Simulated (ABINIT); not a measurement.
Input of an ABINIT 10.8.3 (patched build) run:

Contents of run.abi:

```
# Datasets: ground state, then fixed potential
ndtset 2

# Pseudopotentials
pp_dirpath "./"
pseudos "Ni.GGA_PBE-JTH.xml, O.GGA_PBE-JTH.xml"

# Structure
acell 5.2889312074 5.2889312075 8.7272711388
rprim
     1.0000000000     0.0000000000     0.0000000000
    -0.5000000000     0.8660254038     0.0000000000
     0.0000000000     0.0000000000     1.0000000000
ntypat 2
znucl 28 8
natom 3
typat 1 2 2
xred
     0.0000000000     0.0000000000     0.5000000000
     0.3333333333     0.6666666667     0.2939610000
     0.6666666667     0.3333333333     0.7060390000

# Plane-wave basis
ecut 41.0
pawecutdg 63.0
pawxcdev 0

# Exchange and correlation
ixc -116133

# Bands and occupations
occopt 3
tsmear 0.05 eV

# Spin
nsppol 2
spinat
     0.0000000000     0.0000000000     1.0000000000
     0.0000000000     0.0000000000     0.0000000000
     0.0000000000     0.0000000000     0.0000000000

# SCF cycle
nstep 100

# Output
iomode 3
prtwf 0
prteig 0
prtebands 0
enunit 1
prtden1 1

# Dataset 1
kptopt1 1
ngkpt1 7 7 4
nshiftk1 1
shiftk1 0.0 0.0 0.0
nband1 20
tolvrs1 1.0e-9

# Dataset 2: bands along G-M-K-G-A-L-H-A
iscf2 -2
getden2 1
nband2 26
nbdbuf2 4
tolwfr2 1.0e-11
kptopt2 -7
ndivsm2 5
prteig2 1
kptbounds2
     0.0000000000     0.0000000000     0.0000000000
     0.5000000000     0.0000000000     0.0000000000
     0.3333333333     0.3333333333     0.0000000000
     0.0000000000     0.0000000000     0.0000000000
     0.0000000000     0.0000000000     0.5000000000
     0.5000000000     0.0000000000     0.5000000000
     0.3333333333     0.3333333333     0.5000000000
     0.0000000000     0.0000000000     0.5000000000
```

Potentials or basis: JTH PAW PBE v2.0.

Launch:

```console
$ abinit run.abi > log 2>&1
```

Problem. Predict the net moment.

Solution. 0.00 μB per cell.

Problem. What does it give for the band gap on the k mesh?

Solution. 0.89 eV, indirect (least direct gap 1.19 eV).

Problem. Predict the largest force.

Solution. 0.427 eV/Å.

Forces on the atoms (eV/Å):
```
Ni   0.000  0.000  0.000
O    0.000  0.000  0.427
O    0.000  0.000 -0.427
```

Caveat: small starting moments can end in a higher magnetic state in this program; the PAW data sets were made with another functional, which shifts forces and pressure a little. PBEsol gaps usually lie below the measured ones, often by a third to a half.

The PBEsol band structure behind this (3 atoms in its input) took 5 min on one thread of Arm Neoverse V1. The host was shared with other jobs, which can slow a run.
